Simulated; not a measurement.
Runs of the program on SrCo2P2. The structure is tetragonal, space group I4/mmm (No. 139). Conventional cell: a = 3.794 Å, b = 3.794 Å, c = 11.610 Å, α = 90.00°, β = 90.00°, γ = 90.00°. Around Sr (site symmetry 4/mmm) lie 8 P at 3.18 Å and 8 Co at 3.47 Å. Co (site symmetry -4m2) has 4 P at 2.24 Å as nearest neighbours. P (site symmetry 4mm) has 4 Co at 2.24 Å as nearest neighbours.

```csv
spin,k mesh,gap on the mesh (eV),pressure (GPa),moment (μB),largest force (eV/Å)
"collinear, random start",10 × 10 × 10,none,-7.0,0.65,0.85
"collinear, ferrimagnetic start",10 × 10 × 10,none,-7.0,0.65,0.85
"collinear, ferromagnetic start",10 × 10 × 10,none,-7.0,0.65,0.85
off,10 × 10 × 10,none,(a),-,0.75
"collinear, antiferromagnetic start",10 × 10 × 10,none,-7.0,0.65,0.85
"non-collinear, random start",7 × 7 × 7,none,-7.0,0.66,0.81
```

Alike in all rows: task single point; level PBEsol; potentials or basis built-in PAW; cell as given; cutoff (eV) 420; smearing fermi-dirac 0.05 eV.

Problem. Estimate the missing entries.

Solution. (a) -7.2.

Caveats: the PAW data sets come from PBE, with cores solved anew for the run's functional, which leaves a small shift of forces and pressure; the starting moments weren't kept (some runs).

A k mesh can miss the band edges, and the runs leave out spin-orbit coupling on Sr.

A gap of «none» marks a metal or a gap under the smearing width.

Run times: 6 timed runs behind this (PBEsol single point; inputs of 5 atoms) took 23 s to 2.1 min of wall time each (median 91 s), on one thread of Intel Xeon at 2.3 GHz. Launch command: `dft run input.yaml --threads 1 --pin off --max-ram 3584MiB --backend cpu --events-out ev --progress --plain --runs-dir out`. The hosts were shared with other jobs. The program was a development build.
